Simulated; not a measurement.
The equilibrium volume of 6 crystals: PBEsol beside PBEsol-D4, PBEsol-D3(BJ)

Computed equilibrium volume (Å³/atom) at each level. Volumes are each level's own minimum, from an equation of state or a relaxation of the cell. Among the elements in a form other than the usual one at room conditions: Ti, Bi, Ag. Space groups are those of the starting cells. Not every cell is the stable form of its formula. Spin polarisation and spin-orbit coupling are off unless named.

- PBEsol: unnamed code (all-electron LAPW, scalar-relativistic); k meshes of 512 to 1331 points
- PBEsol-D4: unnamed code (all-electron LAPW, scalar-relativistic); k meshes of 512 to 1331 points
- PBEsol-D3(BJ): unnamed code (all-electron LAPW, scalar-relativistic); k meshes of 512 to 1331 points

| crystal | PBEsol | PBEsol-D4 | PBEsol-D3(BJ) |
| --- | --- | --- | --- |
| Ti (Im-3m) | 16.524 | 16.354 | 15.634 |
| SnSe (Fm-3m) | 26.272 | 25.650 | 25.310 |
| Bi (Im-3m) | 30.045 | 29.185 | 28.533 |
| TiPd (Pm-3m) | 15.377 | 15.209 | 14.792 |
| HgTe (I-4m2, 2 atoms) | 26.606 | 25.846 | 25.373 |
| Ag (Im-3m) | 16.786 | 16.368 | 16.042 |

Question: How do the values move from PBEsol?

Answer: PBEsol-D4 lies below PBEsol in 6 of 6 crystals, with a median shift of -2.4 % (-2.9 % for Bi to -1.0 % for Ti). PBEsol-D3(BJ) lies below PBEsol in 6 of 6 crystals, with a median shift of -4.5 % (-5.4 % for Ti to -3.7 % for SnSe). The figures use the values as printed. Spin-orbit coupling, where left out, moves volumes and moduli of the heaviest elements a little. Meshes of this size aren't converged for the metals. Columns can differ in task within a row, which adds scatter of its own.

Wall-clock times: PBEsol+D3(BJ) cell relaxation (6 runs), 4.7 s to 3.8 min each; PBEsol+D4 cell relaxation (6 runs), 5.3 s to 3.4 min each; PBEsol cell relaxation (5 runs), 5.3 s to 3.5 min each; PBEsol equation of state, 28 s. They ran on one thread of various AMD EPYC, Arm Neoverse and Intel Xeon processors. The times give a sense of scale, and aren't a controlled comparison. The hosts were shared, and the program was a development build.
